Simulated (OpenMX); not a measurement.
A run of OpenMX 3.8.5 is set up as follows.

The input run.py:

```python
from ase.io import read
from ase.calculators.openmx import OpenMX
from ase.calculators.mixing import SumCalculator
from dftd3.ase import DFTD3

atoms = read('POSCAR')

def calculator():
    omx = OpenMX(
        label='MoW',
        command='openmx',
        nohup=True,
        xc='GGA-PBE',
        kpts=(7, 7, 5),
        system_currentdirectory='./',
        data_path='./DFT_DATA13',
        level_of_fileout=0,
        definition_of_atomic_species=[['W', 'W7.0-s3p2d2f1', 'W_PBE13'], ['Mo', 'Mo7.0-s3p2d2', 'Mo_PBE13']],
        atoms_speciesandcoordinates_unit='Ang',
        atoms_speciesandcoordinates=[['1', 'W', '0', '0', '0', 6.0, 6.0], ['2', 'Mo', '0', '0', '0', 7.0, 7.0]],
        scf_spinpolarization='off',
        scf_electronictemperature=580.226,
        scf_energycutoff=400.0,
        scf_maxiter=100,
        scf_eigenvaluesolver='band',
        scf_mixing_type='rmm-diisk',
        scf_init_mixing_weight=0.05,
        scf_min_mixing_weight=0.001,
        scf_max_mixing_weight=0.3,
        scf_mixing_history=25,
        scf_mixing_startpulay=8,
        scf_criterion=1e-08,
    )
    return SumCalculator([omx, DFTD3(method='pbe', damping='d3bj')])

atoms.calc = calculator()
print('stress_eV_A3', atoms.get_stress().round(8).tolist())
print('forces_eV_A', atoms.get_forces().round(6).tolist())
print('energy_eV', round(atoms.get_potential_energy(), 6))
print('dispersion_eV', round(atoms.calc.mixer.calcs[1].get_potential_energy(atoms), 6))
```

POSCAR

```
MoW
1.0
    1.5792827000     -2.2342993900      0.0000000000
    1.5792827000      2.2342993900      0.0000000000
    0.0000000000      0.0000000000      4.4865940400
W Mo
1 1
Direct
    0.5000000000      0.5000000000      0.5000000000
    0.0000000000      0.0000000000      0.0000000000
```

Potentials or basis: OpenMX 2013 PBE set, W7.0-s3p2d2f1, Mo7.0-s3p2d2, grid cutoff 400 Ry.

The run is started by

```bash
$ python run.py > run.log
```

Problem. Estimate the Mulliken charges.

Solution. W -0.01; Mo +0.01 e.

Problem. Estimate the dispersion energy per atom.

Solution. -0.701 eV.

Problem. What does it give for the band gap on the k mesh?

Solution. None (metal or under the smearing width).

Caveat: the basis of atomic orbitals isn't converged, which shifts pressures, moduli and gaps. Spin-orbit coupling is left out, which matters for the levels of W.

Run time: the PBE+D3(BJ) single point behind this (2 atoms in its input) took 10 min of wall time on one thread of Intel Xeon at 2.5 GHz (Skylake/Cascade Lake). The host was shared with other jobs, which can slow a run.
